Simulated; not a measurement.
## How far is PAW off for GdCu2Si2?

```
Gd Si Cu
1.0
    -1.96100    1.96100    4.99650
     1.96100   -1.96100    4.99650
     1.96100    1.96100   -4.99650
Gd Si Cu
1 2 2
Direct
  0.00000 0.00000 0.00000
  0.36800 0.36800 0.00000
  0.63200 0.63200 0.00000
  0.75000 0.25000 0.50000
  0.25000 0.75000 0.50000
```

Atoms are numbered in the order listed.

The geometry is COD entry 1537732, unchecked; take it as a test cell.

Where the f shell is localised, expect the real compound to differ from this run without U.

Other magnetic orders may lie lower; this is the state that the run reached.

No spin–orbit coupling, which matters for the heavy atoms here.

Methods: DFT, PBE, PAW with the program's default frozen-core files, scalar-relativistic; DFT, PBE, all-electron LAPW, scalar-relativistic.

For PAW: a Γ-centred 8×8×11 k mesh, Fermi–Dirac smearing of 0.08 eV, cutoff 420 eV, spin-polarised from start moments Gd1 7 μB; this mesh doesn't keep the crystal's whole symmetry, which leaves small spurious terms. LAPW targets a basis error of 1 meV/atom. The runs share mesh, smearing and spin set-up. Plane-wave (PAW) pressures include the program's estimate of the Pulay term.

Stress and pressure are positive in compression.

Levels count from the Fermi level.

```
                              quantity     PAW    LAPW
                        pressure (GPa)    7.73    7.71
                       stress xx (GPa)   10.48   10.47
                       stress zz (GPa)    2.21    2.20
                force on Si2, z (eV/Å)   2.162   2.163
               moment of the cell (μB)   6.990   6.989
highest filled spin-up level at M (eV)  -0.534  -0.533
  lowest empty spin-up level at M (eV)   1.781   1.781
highest filled spin-up level at P (eV)  -2.264  -2.264
  lowest empty spin-up level at P (eV)   1.001   1.000
highest filled spin-up level at Γ (eV)  -0.944  -0.942
  lowest empty spin-up level at Γ (eV)   1.544   1.542
```

Of two timed runs behind this (inputs of 5 atoms), the shorter took 60 s of wall time and the longer 3.7 min, on 2 threads (processor not recorded). The program was a development build.
